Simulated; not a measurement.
**TaO$_{2}$: dependence on the spin–orbit coupling**

Method: DFT PBEsol, plane waves, PAW. The atoms stay where they are, in a cell that isn't relaxed at these levels; pressure is positive in compression. “Off” is scalar-relativistic.

```xyz
6
Lattice="5.0071 0.0000 0.0000 0.0000 5.0071 0.0000 0.0000 0.0000 2.8761" Properties=species:S:1:pos:R:3 pbc="T T T"
Ta    0.0000    0.0000    1.4381
Ta    2.5036    2.5036    0.0000
O     3.5787    1.4284    1.4381
O     1.4284    3.5787    1.4381
O     1.0752    1.0752    0.0000
O     3.9320    3.9320    0.0000
```

| Item | Value |
| --- | --- |
| plane-wave cutoff | 420 eV |
| Γ-centred k-mesh | 8×8×12 |
| occupation rule | Gaussian smearing, 0.1 eV |

| spin–orbit coupling | gap on mesh (eV) | P (GPa) | largest force (eV/Å) |
| --- | --- | --- | --- |
| off | metal | -8.3 | 0.183 |
| on | metal | -8.4 | 0.191 |

Run times: of two timed runs behind this (inputs of 6 atoms), the shorter took 14 s of wall time and the longer 49 s, on one thread of Intel Xeon 6975P-C (Granite Rapids) or Intel Xeon Platinum 8375C (Ice Lake). The hosts were shared, and the program was a development build.
